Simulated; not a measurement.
A run of the program:

The input input.yaml:

```yaml
crystal:
  lattice:
    - [1.5090029946, 0.8712232851, 5.337054717]
    - [-1.5090029946, 0.8712232851, 5.337054717]
    - [0.0, -1.7424465703, 5.337054717]
  atoms:
    - { symbol: Fe, position: [0.5, 0.5, 0.5], spin: 3.0 }
    - { symbol: Na, position: [0.0, 0.0, 0.0] }
    - { symbol: O, position: [0.23486116, 0.23486116, 0.23486116] }
    - { symbol: O, position: [0.76513884, 0.76513884, 0.76513884] }
hamiltonian:
  xc: pbe
  pseudopotentials: { kind: paw }
  hubbard: { sites: [{ species: Fe, l: d, u_eff: 2.0 }] }
magnetization:
  spin_polarized: true
kpoints:
  mp_grid: { grid: [7, 7, 7] }
scf:
  occupations: { method: fermi_dirac, width: 0.05 }
  n_extra_bands: 10
output:
  forces: true
  stress: true
  eigenvalues: true
  dos: { projected: false, de: 0.05, nscf_kmesh: { grid: [11, 11, 11] } }
```

Potentials or basis: built-in PAW.

Run with:

```bash
$ dft run input.yaml --threads 2 --pin off --max-ram 5632MiB --backend cpu --events-out ev --progress --plain --runs-dir out
```

Hardware: 2 threads of AMD EPYC 9R45 96-Core Processor (Zen 5), on a shared host.

Question: Estimate the wall time of this run.

Answer: Wall time 3.8 s on 2 threads of AMD EPYC 9R45 96-Core Processor (Zen 5), with other jobs on the host, peak memory 0.54 GiB. Counts: scf iterations 16, plane waves 809, k points 44, bands 29.
